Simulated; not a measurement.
**Does relaxation matter for the field gradients of Li₂MoF₆?**

Start: a COD entry, atoms as given.

Space group P4_22_12 (No. 94); a = 4.6863, c = 9.1910 Å.

```csv
site,Wyckoff,site symmetry,x,y,z
Li,4c,2..,0.0000,0.0000,0.3370
Mo,2a,2.22,0.0000,0.0000,0.0000
F7,8g,1,0.2955,0.3123,0.3426
F15,4e,..2,0.2909,0.2909,0.0000
```

One atom of each set is listed.

Computed with an electronic-structure code: DFT, PBE, plane waves and PAW, scalar-relativistic, collinear spin, 420 eV cutoff, Γ-centred 7×7×4 k-points, Fermi–Dirac smearing 0.05 eV. Start moments as typed (μB): 2 on each Mo, none on the rest.

The largest force at the start is 0.84 eV/Å. Relaxing the ions at fixed cell moves them by 0.074 Å at most (atom 8, F) and 0.051 Å rms. End positions:

Li (0.0000, 0.0000, 0.3354)
Mo (0.0000, 0.0000, 0.0000)
F7 (0.3043, 0.3043, 0.3373)
F15 (0.2949, 0.2949, 0.0000)

| site | moved (Å) | first shell before | first shell after | V_zz before (10²¹ V/m²) | η before |
| --- | --- | --- | --- | --- | --- |
| Li | 0.015 | 6 F at 2.02–2.10 Å | 6 F at 2.02–2.05 Å | -0.061 | 0.21 |
| Mo | 0.000 | 6 F at 1.93–1.95 Å | 6 F at 1.95–1.98 Å | 7.68 | 0.24 |
| F7 | 0.074 | 1 Mo at 1.95 Å, 2 Li at 2.02–2.10 Å | 1 Mo at 1.98 Å, 2 Li at 2.02–2.05 Å | 7.07 | 0.09 |
| F15 | 0.026 | 1 Mo at 1.93 Å, 2 Li at 2.04 Å | 1 Mo at 1.95 Å, 2 Li at 2.03 Å | 7.03 | 0.51 |

(1) What are V_zz and η after the relaxation?

Answers

(1) 

| site | V_zz after | η after | change of V_zz |
| --- | --- | --- | --- |
| Li | -0.050 | 0.23 | +0.01 |
| Mo | 7.48 | 0.98 | -0.20 |
| F7 | 7.59 | 0.06 | +0.52 |
| F15 | 7.43 | 0.59 | +0.40 |

The largest change of V_zz is on F7, from 7.07 to 7.59. The whole tensor moves most on Mo, by 2.88 along its most changed direction. In per cent, |V_zz| changes by -3 on Mo, +6 to +7 on F (all sites that start above 2). Where |V_zz| stays above 0.1, η moves most on Mo, from 0.24 to 0.98.

The run finds no gap above 0.1 eV (a metal, or nearly one), so the gradients can move by 10 % or more with the k-mesh. Without spin–orbit coupling (the program notes it for Mo) the gradients can shift by some per cent, and by up to a factor of two, as the program warns. Semilocal functionals can leave a metal where correlation in the d or f shell opens a gap in the real compound, and that would change the values at and beside Mo. All moments are parallel here, as the start or the cell imposes; many such compounds order antiparallel, where fields and spin densities carried over to other atoms largely cancel. The magnetic order is the one that the run reached from its start moments, not necessarily the measured one.
Before: With these PAW files V_zz is typically within 2 to 3 % of all-electron values, but misses above 10 % occur on Li.

Time and hardware: of two timed runs behind this (inputs of 18 atoms), the shorter took 2.9 min of wall time and the longer 8.6 min, on one thread of Arm Neoverse V2. Launch command: `dft run input.yaml --threads 1 --pin off --max-ram 3072MiB --backend cpu --events-out ev --progress --plain --runs-dir out`. The hosts were shared with other jobs. The program was a development build.
